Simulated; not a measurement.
Input and output of a relaxation of cell and atoms on LaN (started from an entry of an open crystallographic database) (HSE06). The starting cell comes from a relaxation with r2SCAN.

input.yaml:
```yaml
crystal:
  lattice:
    - [0.0, 2.6527537566, 2.6527537566]
    - [2.6527537566, 0.0, 2.6527537566]
    - [2.6527537566, 2.6527537566, 0.0]
  atoms:
    - { symbol: La, position: [0.0, 0.0, 0.0] }
    - { symbol: "N", position: [0.5, 0.5, 0.5] }
kpoints:
  mp_grid: { grid: [6, 6, 6] }
hamiltonian:
  xc: hse06
scf:
  occupations: { method: fermi_dirac, width: 0.02 }
relax:
  f_tol: 0.005
  cell: {}
output:
  write_density: true
  write_potential: true
  elf: true
  volumetric_format: npy
```

Run as `dft run input.yaml --threads 2 --pin off --max-ram 2211MiB --backend cpu --events-out ev --progress --plain --runs-dir out`. Wall time 2.9 min on 2 threads of Arm Neoverse N1 (shared host), load about 0.9 per core; peak host memory 1.2 GiB.

Question: Predict the output.

Answer: What the program printed (shortened):
```
Pseudopotential: La, paw, valence charge 11, recommended cutoff 420 eV (normal)
Pseudopotential: N, paw, valence charge 5, recommended cutoff 420 eV (normal)
Functional definition: HSE06
Crystal: 2 atoms, lattice volume = 37.335 Å³
Basis set: ecut = 420 eV, 725 PW (Γ)
Bands: 12, of which v1, the nominal top of the filled ones, is band 8 counted from 1 (7 counted from 0)
Symmetry: 48 space group operations
Space group: Fm-3m (ITA 225)
k-points: 16 of 216
Exchange kernel: α = 0.2500, screened, ω = 0.2079 Å⁻¹, Wigner–Seitz truncation, v(0) = 1046.2091 eV·Å³, q-mesh 6×6×6
relax step 1: F+E_penalty+E_count = -6641.05492063 eV  P = -1.330 GPa  Ω = 37.335 Å³
relax step 2: F+E_penalty+E_count = -6641.04555218 eV  P = +4.047 GPa  Ω = 35.954 Å³  (rejected)
relax step 3: F+E_penalty+E_count = -6641.05685548 eV  P = -0.058 GPa  Ω = 36.984 Å³
relax step 4: F+E_penalty+E_count = -6641.05687661 eV  P = +0.001 GPa  Ω = 36.968 Å³
relax step 5: F+E_penalty+E_count = -6641.05650836 eV  P = -0.020 GPa  Ω = 36.968 Å³  (SCF on a basis re-selected at this cell)
hybrid SCF converged: 2 outer / 8 inner (+0 warm-up)
Free energy (F): -6641.056508 eV
Fermi energy:    11.554823 eV
--- Stress (GPa, compression-positive) ---
       -0.019910       0.000000       0.000000
        0.000000      -0.019910       0.000000
        0.000000       0.000000      -0.019910
  P = ⅓ Tr σ = -0.0199 GPa (-0.199 kbar)
--- Relaxed structure (4 steps of the walk, 3 accepted, 1 SCFs on fresh bases) ---
  F+E_penalty+E_count = -6641.05650836 eV
  cell:  # Å, volume = 36.9682 Å³
    - [0.000000, 2.644029, 2.644029]
    - [2.644029, 0.000000, 2.644029]
    - [2.644029, 2.644029, 0.000000]
  atoms:
    - { symbol: La, position: [0.000000, 0.000000, 0.000000] }
    - { symbol: N, position: [0.500000, 0.500000, 0.500000] }
```
Only the leading digits can be foreseen; the rest is this run's record.

Planar averages along the third cell vector, from rho_z.tsv and v_z.tsv (valence density with its augmentation; electrostatic potential energy of an electron, of which only differences have a meaning):
```
z (Å)  ρ (e/Å³)  v_es (eV)
 0.00     0.502       0.64
 0.15     0.499       0.69
 0.30     0.488       0.95
 0.45     0.471       1.66
 0.60     0.446       2.92
 0.75     0.412       4.69
 0.90     0.378       6.69
 1.05     0.355       8.36
 1.20     0.356       9.21
 1.35     0.383       9.26
 1.50     0.425       8.84
 1.65     0.463       8.32
 1.79     0.483       8.00
 1.94     0.483       8.00
 2.09     0.463       8.32
 2.24     0.425       8.84
 2.39     0.383       9.26
 2.54     0.356       9.21
 2.69     0.355       8.36
 2.84     0.378       6.69
 2.99     0.412       4.69
 3.14     0.446       2.92
 3.29     0.471       1.66
 3.44     0.488       0.95
 3.59     0.499       0.69
```

The walk took 4 steps and changed the volume by -1.0 %. The last SCF, on a fresh basis, lies 0.8 meV an atom below the first. At the end: space group Fm-3m (No. 225), cubic; conventional cell a = 5.288 Å, 18.48 Å³ an atom. La is surrounded by 6 N at 2.64 Å; N is surrounded by 6 La at 2.64 Å.

Calculated for a static, non-magnetic cell.
